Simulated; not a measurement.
The system is SrSi3Au.

```
Au Sr Si
1.0
    -2.21381    2.21381    4.95485
     2.21381   -2.21381    4.95485
     2.21381    2.21381   -4.95485
Au Sr Si
1 1 3
Direct
  0.63324 0.63324 0.00000
  0.99907 0.99907 0.00000
  0.75583 0.25583 0.50000
  0.25583 0.75583 0.50000
  0.37854 0.37854 0.00000
```

The cell is a database's computed one.

| Property | Result |
| --- | --- |
| Program | unnamed code |
| Task | single point |
| Functional | PBE |
| Potentials or basis | built-in PAW |
| Cutoff | 420 eV (not typed: the program's choice for these potentials) |
| k mesh | 9 × 9 × 9 |
| Occupations | fermi-dirac, width 0.05 eV |
| Spin | no spin polarisation |

On this cell: pressure 1.3 GPa; largest force 0.095 eV/Å; band gap on the k mesh none (metal or under the smearing width).

The same run follows on a disturbed copy (atoms moved at random, drawn with an rms of 0.05 Å):

```
Au Sr Si
1.0
    -2.21381    2.21381    4.95485
     2.21381   -2.21381    4.95485
     2.21381    2.21381   -4.95485
Au Sr Si
1 1 3
Direct
  0.63765 0.64297 0.00914
  0.99338 0.99825 0.98928
  0.75335 0.24429 0.49587
  0.25793 0.75278 0.49515
  0.37728 0.36761 0.98934
```

**Question.** What does the disturbed cell give?

**Answer.** The energy (extrapolated to zero smearing) moves by +8.3 meV/atom; pressure 1.7 GPa; largest force 0.677 eV/Å; band gap on the k mesh none (metal or under the smearing width).

Forces on the atoms (eV/Å):
```
Au  -0.534 -0.100 -0.403
Sr  -0.006  0.137 -0.163
Si   0.415 -0.059  0.502
Si  -0.085  0.022 -0.044
Si   0.210  0.000  0.108
```

Stress tensor (GPa, compression positive):
```
2.55 0.01 0.85
0.01 1.05 0.00
0.85 0.00 1.56
```

Of two timed runs behind this (PBE single point; inputs of 5 atoms), the shorter needed 11 s of wall time and the longer 42 s, on 2 threads of Intel Xeon Platinum 8375C (Ice Lake). Launch command: `dft run input.yaml --threads 2 --pin off --max-ram 5120MiB --backend cpu --events-out ev --progress --plain --runs-dir out`. The hosts were shared, and the program was a development build.
